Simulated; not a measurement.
Crystal: MoPdRuRh.

```
Pd Rh Ru Mo
1.0
     2.77935    0.00000    0.00000
    -1.38968    2.40699    0.00000
     0.00000    0.00000    8.91732
Pd Rh Ru Mo
1 1 1 1
Direct
  0.00000 0.00000 0.12743
  0.33333 0.66667 0.86564
  0.33333 0.66667 0.38390
  0.00000 0.00000 0.62303
```

The cell comes from a database or a generator and needn't be the stable form of this composition.

Base run:

- Program: an electronic-structure code
- Functional: r2SCAN
- Potentials or basis: all-electron LAPW, scalar-relativistic
- Cutoff: 251 eV (chosen from the basis error)
- Basis error allowed: 0.002 eV/atom
- k mesh: 11 × 11 × 3
- Occupations: fermi-dirac, width 0.05 eV
- Spin: no spin polarisation

Its results: pressure -7.8 GPa; largest force 0.311 eV/Å.

Problem. The run is repeated on the same cell with these changes: functional from r2SCAN to PBEsol. What comes out?

Solution. Pressure -12.0 GPa; largest force 0.223 eV/Å.

Wall times with 4 atoms in the input: PBEsol band structure, 1.7 min; r2SCAN band structure, 2.1 min. They ran on 2 threads of Arm Neoverse V1. Each time covers all that its run computed. The hosts were shared, and the program was a development build.
